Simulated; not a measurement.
**BeH8N2F4: field gradients at two levels of theory**

Cell: a computed structure from the Materials Project (it need not be an observed phase), atoms as given.

```yaml
crystal:
  lattice:
    - [7.51369, 0.00000, 0.00000]
    - [0.00000, 6.10482, 0.00000]
    - [0.00000, 0.00000, 10.58200]
  atoms:
    - { symbol: Be, position: [0.75042, 0.75000, 0.58276] }
    - { symbol: Be, position: [0.24958, 0.25000, 0.41724] }
    - { symbol: Be, position: [0.25042, 0.75000, 0.91724] }
    - { symbol: Be, position: [0.74958, 0.25000, 0.08276] }
    - { symbol: H, position: [0.16966, 0.38747, 0.03658] }
    - { symbol: H, position: [0.61382, 0.61374, 0.17462] }
    - { symbol: H, position: [0.42044, 0.75000, 0.13605] }
    - { symbol: H, position: [0.38618, 0.11374, 0.82538] }
    - { symbol: H, position: [0.83034, 0.88747, 0.96342] }
    - { symbol: H, position: [0.38341, 0.75000, 0.66924] }
    - { symbol: H, position: [0.07956, 0.25000, 0.63605] }
    - { symbol: H, position: [0.50294, 0.25000, 0.71488] }
    - { symbol: H, position: [0.00294, 0.25000, 0.78512] }
    - { symbol: H, position: [0.66791, 0.75000, 0.88531] }
    - { symbol: H, position: [0.99706, 0.75000, 0.21488] }
    - { symbol: H, position: [0.83034, 0.61253, 0.96342] }
    - { symbol: H, position: [0.49706, 0.75000, 0.28512] }
    - { symbol: H, position: [0.92044, 0.75000, 0.36395] }
    - { symbol: H, position: [0.57956, 0.25000, 0.86395] }
    - { symbol: H, position: [0.61382, 0.88626, 0.17462] }
    - { symbol: H, position: [0.61659, 0.25000, 0.33076] }
    - { symbol: H, position: [0.88341, 0.75000, 0.83076] }
    - { symbol: H, position: [0.33209, 0.25000, 0.11469] }
    - { symbol: H, position: [0.88618, 0.11374, 0.67462] }
    - { symbol: H, position: [0.33034, 0.61253, 0.53658] }
    - { symbol: H, position: [0.11659, 0.25000, 0.16925] }
    - { symbol: H, position: [0.11382, 0.61374, 0.32538] }
    - { symbol: H, position: [0.66966, 0.38747, 0.46342] }
    - { symbol: H, position: [0.66966, 0.11253, 0.46342] }
    - { symbol: H, position: [0.11382, 0.88626, 0.32538] }
    - { symbol: H, position: [0.83209, 0.25000, 0.38531] }
    - { symbol: H, position: [0.33034, 0.88747, 0.53658] }
    - { symbol: H, position: [0.16791, 0.75000, 0.61469] }
    - { symbol: H, position: [0.16966, 0.11253, 0.03658] }
    - { symbol: H, position: [0.38618, 0.38626, 0.82538] }
    - { symbol: H, position: [0.88618, 0.38626, 0.67462] }
    - { symbol: N, position: [0.46470, 0.25000, 0.80786] }
    - { symbol: N, position: [0.19586, 0.25000, 0.09044] }
    - { symbol: N, position: [0.03530, 0.75000, 0.30786] }
    - { symbol: N, position: [0.69586, 0.25000, 0.40956] }
    - { symbol: N, position: [0.96470, 0.25000, 0.69214] }
    - { symbol: N, position: [0.80414, 0.75000, 0.90956] }
    - { symbol: N, position: [0.53530, 0.75000, 0.19214] }
    - { symbol: N, position: [0.30414, 0.75000, 0.59044] }
    - { symbol: F, position: [0.28174, 0.25000, 0.56304] }
    - { symbol: F, position: [0.95503, 0.75000, 0.61399] }
    - { symbol: F, position: [0.67127, 0.96483, 0.63895] }
    - { symbol: F, position: [0.82873, 0.03517, 0.13895] }
    - { symbol: F, position: [0.45503, 0.75000, 0.88601] }
    - { symbol: F, position: [0.32873, 0.03517, 0.36105] }
    - { symbol: F, position: [0.67127, 0.53517, 0.63895] }
    - { symbol: F, position: [0.04497, 0.25000, 0.38601] }
    - { symbol: F, position: [0.21826, 0.75000, 0.06304] }
    - { symbol: F, position: [0.78174, 0.25000, 0.93696] }
    - { symbol: F, position: [0.82873, 0.46483, 0.13895] }
    - { symbol: F, position: [0.32873, 0.46483, 0.36105] }
    - { symbol: F, position: [0.54497, 0.25000, 0.11399] }
    - { symbol: F, position: [0.17127, 0.53517, 0.86105] }
    - { symbol: F, position: [0.17127, 0.96483, 0.86105] }
    - { symbol: F, position: [0.71826, 0.75000, 0.43696] }
```

Atom numbers follow the list; atoms alike are taken as one site, whose name carries the number of the first.

First run. Level of theory: DFT, PBE, plane waves and PAW, scalar-relativistic, 420 eV cutoff, Γ-centred 3×4×2 k-points, Fermi–Dirac smearing 0.02 eV.

```csv
site,atom,V_zz (10²¹ V/m²),η
Be,1,-0.095,0.99
H5,5,2.95,0.02
H6,6,2.81,0.04
H7,7,2.42,0.00
H10,10,3.22,0.02
H12,12,3.24,0.00
H14,14,2.21,0.01
N37,37,-0.50,0.88
N38,38,-1.23,0.48
F45,45,4.42,0.45
F46,46,6.96,0.13
F47,47,4.63,0.15
```

Second run. The same atoms and settings, except that the functional is r2SCAN and the cutoff is 500 eV.

Problem. What does the second run give?

Solution. 

```tsv
site	atom	V_zz	η	change of V_zz
Be	1	-0.090	0.99	+0.01
H5	5	2.88	0.02	-0.07
H6	6	2.74	0.04	-0.07
H7	7	2.34	0.00	-0.08
H10	10	3.15	0.02	-0.07
H12	12	3.17	0.00	-0.07
H14	14	2.12	0.01	-0.09
N37	37	-0.51	0.77	-0.01
N38	38	-1.28	0.48	-0.05
F45	45	4.34	0.44	-0.08
F46	46	6.67	0.13	-0.29
F47	47	4.57	0.12	-0.06
```

The largest change of V_zz is on F46, from 6.96 to 6.67. In per cent, |V_zz| changes by -4 to -2 on H, +1 to +4 on N, -4 to -1 on F (all sites that start above 0.5).

The lattice is static: at room temperature ammonium may turn and average the couplings of its hydrogen.
For the second run: The largest force is 0.4 eV/Å, so the atoms aren't at the calculated equilibrium and relaxing them would move these values.

Run times: of two timed runs behind this (inputs of 60 atoms), the shorter took 3 min of wall time and the longer 5.3 min, on one thread of Arm Neoverse N1. Launch command: `dft run input.yaml --threads 1 --pin off --max-ram 2560MiB --backend cpu --events-out ev --progress --plain --runs-dir out`. The hosts were shared, so the times are rough. The program was a development build.
